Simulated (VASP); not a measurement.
# TbC2 (I4/mmm) in VASP: single point with PBEsol

Aim: the single point of TbC2 with PBEsol.

All numbers are computed with VASP 6.6.1; they aren't measurements. Logs are shortened: lines on timing, memory, paths and dates and some standing lists are left out, and cuts for length are marked.

### Step 1. The cell of the first run

The structure is tetragonal, space group I4/mmm (No. 139). Conventional cell: a = 3.601 Å, b = 3.601 Å, c = 6.135 Å, α = 90.00°, β = 90.00°, γ = 90.00°. Within 3.2 Å of Tb (site symmetry 4/mmm) lie 10 C at 2.42 to 2.63 Å. C (site symmetry 4mm) has 1 C at 1.30 Å within 1.7 Å.

### Step 2. Single point, PBEsol, collinear spin, ferromagnetic start

INCAR

```
PREC = Accurate
ENCUT = 520
EDIFF = 1E-7
ISMEAR = -1
SIGMA = 0.05
LREAL = F
LASPH = T
NELM = 150
ALGO = Normal
ISIF = 2
LWAVE = F
LCHARG = F
ISPIN = 2
MAGMOM = 6 0 0
LORBIT = 11
LMAXMIX = 6
GGA = PS
NBANDS = 24
```

KPOINTS

```
regular mesh
0
Gamma
  13 13 13
```

POSCAR

```
TbC2
1.0
   -1.8006989559      1.8006989559      3.0673160104
    1.8006989559     -1.8006989559      3.0673160104
    1.8006989559      1.8006989559     -3.0673160104
Tb C
1 2
Direct
    0.0000000000      0.0000000000      0.0000000000
    0.3937781971      0.3937781971      0.0000000000
    0.6062218029      0.6062218029      0.0000000000
```

Potentials or basis: VASP PAW PBE potentials, release 64 (Tb, C).

Started as:

```bash
$ cat potpaw_PBE.64/Tb/POTCAR potpaw_PBE.64/C/POTCAR > POTCAR
$ mpirun -np 1 vasp_std > vasp.out
```

OUTCAR:

```text
PREC = Accurate
   ENCUT = 520
   EDIFF = 1E-7
   ISMEAR = -1
   LREAL = F
   LASPH = T
   NELM = 150
   ISIF = 2
   ISPIN = 2
   LORBIT = 11
   GGA = PS

 ion  position               nearest neighbor table
   1  0.000  0.000  0.000-   2 2.42   3 2.42   3 2.63   2 2.63   3 2.63   3 2.63   3 2.63   2 2.63
                             2 2.63   2 2.63
   2  0.394  0.394  0.000-   3 1.30   1 2.42   1 2.63   1 2.63   1 2.63   1 2.63
   3  0.606  0.606  0.000-   2 1.30   1 2.42   1 2.63   1 2.63   1 2.63   1 2.63

  LATTYP: Found a body centered tetragonal cell.
 ALAT       =     3.6013979118
 C/A-ratio  =     1.7034030038

  Lattice vectors:

 A1 = (  -1.8006989559,   1.8006989559,   3.0673160104)
 A2 = (   1.8006989559,  -1.8006989559,   3.0673160104)
 A3 = (   1.8006989559,   1.8006989559,  -3.0673160104)

Analysis of symmetry for initial positions (statically):
=====================================================================
 Subroutine PRICEL returns:
 Original cell was already a primitive cell.

 Routine SETGRP: Setting up the symmetry group for a
 body centered tetragonal supercell.

 Subroutine GETGRP returns: Found 16 space group operations
 (whereof 16 operations were pure point group operations)
 out of a pool of 16 trial point group operations.

The static configuration has the point symmetry D_4h.

Analysis of symmetry for dynamics (positions and initial velocities):
=====================================================================
 Subroutine PRICEL returns:
 Original cell was already a primitive cell.

 Routine SETGRP: Setting up the symmetry group for a
 body centered tetragonal supercell.

 Subroutine GETGRP returns: Found 16 space group operations
 (whereof 16 operations were pure point group operations)
 out of a pool of 16 trial point group operations.

The dynamic configuration has the point symmetry D_4h.

Analysis of structural, dynamic, and magnetic symmetry:
=====================================================================
 Subroutine PRICEL returns:
 Original cell was already a primitive cell.

 Routine SETGRP: Setting up the symmetry group for a
 body centered tetragonal supercell.

 Subroutine GETGRP returns: Found 16 space group operations
 (whereof 16 operations were pure point group operations)
 out of a pool of 16 trial point group operations.

The overall configuration has the point symmetry D_4h.

 Subroutine INISYM returns: Found 16 space group operations
 (whereof 16 operations are pure point group operations),
 and found     1 'primitive' translations

----------------------------------------------------------------------------------------

                                     Primitive cell

  volume of cell :      39.7833

  direct lattice vectors                    reciprocal lattice vectors
    -1.800698956  1.800698956  3.067316010     0.000000000  0.277669956  0.163008962
     1.800698956 -1.800698956  3.067316010     0.277669956  0.000000000  0.163008962
     1.800698956  1.800698956 -3.067316010     0.277669956  0.277669956  0.000000000

  length of vectors
     3.986660378  3.986660378  3.986660378     0.321982183  0.321982183  0.392684618

  position of ions in fractional coordinates (direct lattice)
     0.000000000  0.000000000  0.000000000
     0.393778197  0.393778197  0.000000000
     0.606221803  0.606221803  0.000000000

  ion indices of the primitive-cell ions
   primitive index   ion index
                 1           1
                 2           2
                 3           3

----------------------------------------------------------------------------------------

 KPOINTS: regular mesh

Automatic generation of k-mesh.
 Grid dimensions read from file:
 generate k-points for:   13   13   13

 Generating k-lattice:

  Cartesian coordinates                     Fractional coordinates (reciprocal lattice)
     0.000000000  0.021359227  0.012539151     0.076923077  0.000000000  0.000000000
     0.021359227  0.000000000  0.012539151     0.000000000  0.076923077  0.000000000
     0.021359227  0.021359227  0.000000000     0.000000000  0.000000000  0.076923077

  Length of vectors
     0.024767860  0.024767860  0.030206509

  Shift w.r.t. Gamma in fractional coordinates (k-lattice)
     0.000000000  0.000000000  0.000000000

 Subroutine IBZKPT returns following result:
 ===========================================

 Found    196 irreducible k-points:

 Following reciprocal coordinates:
            Coordinates               Weight
  0.000000  0.000000  0.000000      1.000000
  0.076923  0.000000  0.000000      8.000000
  0.153846 -0.000000  0.000000      8.000000
  0.230769  0.000000  0.000000      8.000000
  0.307692 -0.000000  0.000000      8.000000
  0.384615  0.000000  0.000000      8.000000
[... 16 lines left out ...]
  0.384615  0.153846  0.000000     16.000000
  0.461538  0.153846  0.000000     16.000000
 [... further k-points ...]
   k-points           NKPTS =    196   k-points in BZ     NKDIM =    196   number of bands    NBANDS=     24
   number of dos      NEDOS =    301   number of ions     NIONS =      3
   total plane-waves  NPLWV =  27000
   dimension x,y,z NGX =    30 NGY =   30 NGZ =   30
   dimension x,y,z NGXF=    60 NGYF=   60 NGZF=   60
   ions per type =               1   2
   NGX,Y,Z   is equivalent  to a cutoff of  12.51, 12.51, 12.51 a.u.
   NGXF,Y,Z  is equivalent  to a cutoff of  25.02, 25.02, 25.02 a.u.
 SYSTEM =  unknown system
   PREC   = accura    normal or accurate (medium, high low for compatibility)
   ISTART =      0    job   : 0-new  1-cont  2-samecut
   ICHARG =      2    charge: 1-file 2-atom 10-const
   ISPIN  =      2    spin polarized calculation?
   LNONCOLLINEAR =      F non collinear calculations
   LSORBIT =      F    spin-orbit coupling
   LASPH  =      T    aspherical Exc in radial PAW
   ENCUT  =  520.0 eV  38.22 Ry    6.18 a.u.   7.41  7.41  7.41*2*pi/ulx,y,z
   NELM   =    150;   NELMIN=  2; NELMDL= -5     # of ELM steps
   EDIFF  = 0.1E-06   stopping-criterion for ELM
   LREAL  =      F    real-space projection
   EDIFFG = 0.1E-05   stopping-criterion for IOM
   NSW    =      0    number of steps for IOM
   IBRION =     -1    ionic relax: 0-MD 1-quasi-New 2-CG
   NFREE  =      0    steps in history (QN), initial steepest desc. (CG)
   ISIF   =      2    stress and relaxation
   ISYM   =      2    0-nonsym 1-usesym 2-fastsym
   POTIM  = 0.5000    time-step for ionic-motion
   TEBEG  =    0.0;   TEEND  =   0.0 temperature during run
   PSTRESS=    0.0 pullay stress
   NELECT =      27.0000    total number of electrons
   NUPDOWN=      -1.0000    fix difference up-down
   EMIN   =  10.00;   EMAX   =-10.00  energy-range for DOS
   EFERMI =   0.00;   METHOD = LEGACY
   ISMEAR =    -1;   SIGMA  =   0.05  broadening in eV -4-tet -1-fermi 0-gaus
   EFERMI_NEDOS =   21; number of points for ismear=-14 and -15
   IALGO  =     38    algorithm
   IMIX   =      4    mixing-type and parameters
     AMIX     =   0.40;   BMIX     =  1.00
     AMIX_MAG =   1.60;   BMIX_MAG =  1.00
  volume/ion in A,a.u.               =      13.26        89.49
  Fermi-wavevector in a.u.,A,eV,Ry     =   1.438674  2.718700 28.161120  2.069784
  Thomas-Fermi vector in A             =   2.557615
   LORBIT       =     11    0 simple, 1 ext, 2 COOP (PROOUT), +10 PAW based schemes
   GGA     = PS    functional components
   LHFCALC =     F    Hartree Fock is set to
   AEXX    =    0.0000 exact exchange contribution
   IVDW    =     0    specifies the selected vdW correction
   LEPSILON=     F    determine dielectric tensor
   LRPA    =     F    only Hartree local field effects (RPA)
 spin polarized calculation
  energy-cutoff  :      520.00
  volume of cell :       39.78
 maximum number of plane-waves:      1091
 NGX is ok and might be reduce to    30
   NGX = 15   NGY = 15   NGZ = 15

 number of electron      27.0000009 magnetization       5.7275404

 Free energy of the ion-electron system (eV)
  ---------------------------------------------------
  ext. energy  EPLUGINS =         0.00000000
  ---------------------------------------------------
  free energy    TOTEN  =       -29.82227361 eV

  energy without entropy =      -29.76671199  energy(sigma->0) =      -29.79449280

 E-fermi :   4.5096     XC(G=0): -11.6420

 val. band max:        4.5068758383   @ k =  -0.3077  -0.4615   0.2308
 cond. band min:       4.5120370258   @ k =  -0.3077   0.4615   0.3077
 fundamental gap:      0.0051611876
 Fermi energy:         4.5096136445

 spin component 1

 k-point     1 :       0.0000    0.0000    0.0000
  band No.  band energies     occupation
      1     -41.3314      1.00000
      2     -17.8125      1.00000
      3     -17.8125      1.00000
      4     -17.6022      1.00000
      5     -10.7977      1.00000
      6      -1.1003      1.00000
[... 16 lines left out ...]
     23      13.9005      0.00000
     24      13.9005      0.00000
[... 598 lines left out ...]
      2     -18.3882      1.00000
      3     -17.8873      1.00000
      4     -17.7325      1.00000
      5      -9.7733      1.00000
      6      -2.5746      1.00000
[... 16 lines left out ...]
     23      11.8839      0.00000
     24      13.9524      0.00000

 [... further k-points ...]

 spin component 2

 k-point     1 :       0.0000    0.0000    0.0000
  band No.  band energies     occupation
      1     -38.7829      1.00000
      2     -15.9976      1.00000
      3     -15.9976      1.00000
      4     -15.8033      1.00000
      5     -10.7924      1.00000
      6      -1.0373      1.00000
[... 16 lines left out ...]
     23      14.3894      0.00000
     24      14.3894      0.00000
[... 598 lines left out ...]
      2     -16.7754      1.00000
      3     -16.0906      1.00000
      4     -15.9681      1.00000
      5      -9.6341      1.00000
      6      -2.5429      1.00000
[... 16 lines left out ...]
     23      12.4851      0.00000
     24      14.3753      0.00000

 [... further k-points ...]
[... 5 lines left out ...]
  --------------------------------------------------------------------------------------
  -------------------------------------------------------------------------------------
  Total        0.1677029      0.1677029      0.2779317      0.0000000      0.0000000      0.0000000
  in kB        6.7538361      6.7538361     11.1930375      0.0000000      0.0000000      0.0000000
  external PRESSURE =       8.2335699 kB  Pullay stress =       0.0000000 kB

 VOLUME and BASIS-vectors are now :
 -----------------------------------------------------------------------------
  energy-cutoff  :      520.00
  volume of cell :       39.78
      direct lattice vectors                 reciprocal lattice vectors
    -1.800698956  1.800698956  3.067316010     0.000000000  0.277669956  0.163008962
     1.800698956 -1.800698956  3.067316010     0.277669956  0.000000000  0.163008962
     1.800698956  1.800698956 -3.067316010     0.277669956  0.277669956  0.000000000

 POSITION                                       TOTAL-FORCE (eV/Angst)
 -----------------------------------------------------------------------------------
      0.00000      0.00000      0.00000        -0.000000     -0.000000     -0.000000
      0.00000      0.00000      2.41568        -0.000000     -0.000000     -0.064536
      0.00000      0.00000      3.71895         0.000000      0.000000      0.064536
 -----------------------------------------------------------------------------------
    total drift:                               -0.000000     -0.000000      0.000000

  FREE ENERGIE OF THE ION-ELECTRON SYSTEM (eV)
  ---------------------------------------------------
  free  energy   TOTEN  =       -29.8222736103 eV

  energy  without entropy=      -29.7667119930  energy(sigma->0) =      -29.79449280

 total charge

# of ion       s       p       d       f       tot
--------------------------------------------------
    1        2.028   5.671   0.540   8.033  16.273
    2        0.913   1.585   0.000   0.000   2.498
    3        0.913   1.585   0.000   0.000   2.498
--------------------------------------------------
tot          3.855   8.842   0.540   8.033  21.270

 magnetization (x)

# of ion       s       p       d       f       tot
--------------------------------------------------
    1       -0.004  -0.052   0.018   5.787   5.748
    2       -0.002  -0.022   0.000   0.000  -0.024
    3       -0.002  -0.022   0.000   0.000  -0.024
--------------------------------------------------
tot         -0.008  -0.097   0.018   5.787   5.699
```

Run time: 34 min. Hardware: 1 thread of Intel Xeon Platinum 8259CL at 2.50GHz (Skylake/Cascade Lake), shared host; peak memory 0.45 GiB.

Results:

```
Free energy                                           : -29.8223 eV
Pressure                                              : 0.8 GPa
Largest force                                         : 0.065 eV/Å
Net moment                                            : 5.73 μB per cell
Site moments                                          : Tb +5.75; C -0.02 μB
Valence electrons inside the program's atomic spheres : Tb 16.27; C 2.50
```

Forces in eV/Å, atoms in the order of the input:
```
Tb   0.000  0.000  0.000
C    0.000  0.000 -0.065
C    0.000  0.000  0.065
```

Caveat: the magnetic or orbital state may not be the lowest; the PAW data sets were made with another functional, which shifts forces and pressure a little; spin-orbit coupling is left out, which moves the levels of the heavy elements; semilocal functionals describe open f shells poorly, which spoils levels, moments and volumes. The state reached can hang on the start; a lower one may exist.
